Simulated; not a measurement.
# Band edges of SiC (F-43m)

```
Si C
1.0
     0.00000    2.17818    2.17818
     2.17818    0.00000    2.17818
     2.17818    2.17818    0.00000
Si C
1 1
Direct
  0.00000 0.00000 0.00000
  0.75000 0.75000 0.75000
```

Conventional cell: a = 4.356 Å, b = 4.356 Å, c = 4.356 Å, α = 90.00°, β = 90.00°, γ = 90.00°. Si (atom 1) is surrounded by 4 C at 1.89 Å. C (atom 2) is surrounded by 4 Si at 1.89 Å.

Computed, not measured; unless marked otherwise by r²SCAN, all-electron LAPW, scalar-relativistic. k mesh 8×8×8, fixed occupations, basis error target 1 meV/atom. The cell was relaxed by PAW under this functional.

Extrema are searched on a 16×16×16 mesh and refined by Newton steps; masses come from band slopes 0.005 Å⁻¹ away, 1/m* = (1/ħ²) d²E/dk², negative for holes (the finite step makes the lightest masses up to about 3 % heavy). k is in units of the reciprocal vectors.

Question: Where are the band edges, and is the gap direct?

Answer: The valence maximum lies at Gamma (0.000, 0.000, 0.000) and the conduction minimum at X (0.000, -0.500, -0.500), so the generalised Kohn-Sham gap of 1.722 eV is indirect; the least direct gap on the mesh is 5.057 eV.

Question: What are the electron masses at the edge?

Answer: The principal masses are 0.226, 0.226, 0.64 mₑ. One valley has a density-of-states mass (m₁m₂m₃)^(1/3) = 0.32; 3 valleys give N^(2/3) times that, 0.665; the direction-averaged conductivity mass 3/Σ(1/mᵢ) is 0.288 mₑ.

Question: Several bands lie at or near the hole edge, or its surface isn't an ellipsoid. What are the masses by direction?

Answer: 

```json
{"direction": "100", "branch from the edge": "1", "its level at the point (eV from the edge)": "0.000", "m*/mₑ": "-0.572"}
{"direction": "100", "branch from the edge": "2", "its level at the point (eV from the edge)": "0.000", "m*/mₑ": "-0.572"}
{"direction": "100", "branch from the edge": "3", "its level at the point (eV from the edge)": "0.000", "m*/mₑ": "-0.355"}
{"direction": "110", "branch from the edge": "1", "its level at the point (eV from the edge)": "0.000", "m*/mₑ": "-13.5"}
{"direction": "110", "branch from the edge": "2", "its level at the point (eV from the edge)": "0.000", "m*/mₑ": "-0.572"}
{"direction": "110", "branch from the edge": "3", "its level at the point (eV from the edge)": "0.000", "m*/mₑ": "-0.223"}
{"direction": "111", "branch from the edge": "1", "its level at the point (eV from the edge)": "0.000", "m*/mₑ": "-1.58"}
{"direction": "111", "branch from the edge": "2", "its level at the point (eV from the edge)": "0.000", "m*/mₑ": "-1.58"}
{"direction": "111", "branch from the edge": "3", "its level at the point (eV from the edge)": "0.000", "m*/mₑ": "-0.198"}
{"direction": "11-2", "branch from the edge": "1", "its level at the point (eV from the edge)": "0.000", "m*/mₑ": "-2.1"}
{"direction": "11-2", "branch from the edge": "2", "its level at the point (eV from the edge)": "0.000", "m*/mₑ": "-0.84"}
{"direction": "11-2", "branch from the edge": "3", "its level at the point (eV from the edge)": "0.000", "m*/mₑ": "-0.215"}
```

Question: Along the Cartesian direction 011 the conduction slope is 0.1686 eV·Å one step out. What is it four steps out, and what does that say?

Answer: 0.6709 eV·Å, 3.978 times the first; a parabola would give 4, so the band is nearly parabolic here.

Question: What electronic dielectric constant and refractive index follow from the same bands (independent particles)?

Answer: ε∞ = (6.53, 6.53, 6.53), so n ≈ √ε∞ = 2.56 (mean over directions) well under the gap and the normal reflectivity is ((n − 1)/(n + 1))² = 0.191. With the conductivity mass, a hydrogenic donor screened by ε∞ alone would bind by 13.6 eV × m*/ε∞² = 92 meV; static screening by the ions makes it shallower. Local fields, left out here, lower ε∞ by several per cent.

Question: What gap does PAW give in the same cell?

Answer: 1.713 eV, -9 meV from the LAPW value.

Question: Cells strained by ±0.5 % (all lengths, zz alone, equal engineering shears γ in yz, zx, xy; ions relaxed) give deformation potentials. How do the edge levels move, in eV per unit strain against the centre of the top valence set?

Answer: 

| point | k | side | bands | level (eV) | d/dlnV | d/dε_zz | d/dγ | split/ε_zz | split/γ |
| --- | --- | --- | --- | --- | --- | --- | --- | --- | --- |
| Gamma | 0.00 0.00 0.00 | valence | 3 | 0.000 | 0.00 | 0.00 | 0.00* | 7.07 | 14.49 |
| Gamma | 0.00 0.00 0.00 | conduction | 1 | 6.837 | -12.55 | -12.55 | -0.43* | – | – |
| X | 0.00 -0.50 -0.50 | valence | 2 | -3.334 | 1.95 | -1.79 | 0.00* | 1.52 | 18.03 |
| X | 0.00 -0.50 -0.50 | conduction | 1 | 1.722 | 0.64 | -2.51 | 0.00* | – | – |
| X | -0.50 -0.50 0.00 | valence | 2 | -3.334 | 1.95 | 9.44 | 0.00* | 0.00 | 18.03 |
| X | -0.50 -0.50 0.00 | conduction | 1 | 1.722 | 0.64 | 6.94 | 0.00* | – | – |
| L | 0.00 0.50 0.00 | valence | 2 | -1.106 | 0.21 | 0.21 | -3.34 | 12.74 | 6.21 |
| L | 0.00 0.50 0.00 | conduction | 1 | 5.997 | -9.68 | -9.68 | -7.50 | – | – |
| L | 0.50 0.50 0.50 | valence | 2 | -1.106 | 0.21 | 0.21 | 10.03 | 12.74 | 0.00 |
| L | 0.50 0.50 0.50 | conduction | 1 | 5.997 | -9.68 | -9.68 | 22.48 | – | – |

For the triplet at Γ the single level moves against the pair by 3bε_zz and by 3√3 d (γ/2), so b = -2.36 eV and d = -5.58 eV.

Sets with another level within 0.15 eV are left out, since it mixes in under strain; the reference set stays in any case. Entries marked * vanish by symmetry to first order; what they show is the residue of the finite step. These cells use a basis error target of 0.5 meV/atom.

Known limits: semilocal gaps are low, and what follows the gap (onsets, screening, light masses) shifts with it; without spin-orbit coupling, bands that meet at the valence top are not the light and heavy holes of experiment; the frozen-core PAW files of the compared runs were fitted under PBE, their cores solved anew for this functional.

Run times: 12 timed runs behind this (inputs of 2 atoms) needed 3.4 to 64 s of wall time each (median 19 s), on one thread of Intel Xeon Platinum 8375C (Ice Lake). Of these: r2SCAN band structure, 42 s. Launch command: `dft run input.yaml --threads 1 --pin off --max-ram 3072MiB --backend cpu --events-out ev --progress --plain --runs-dir out`. The hosts were shared, so the times are rough. The program was a development build.
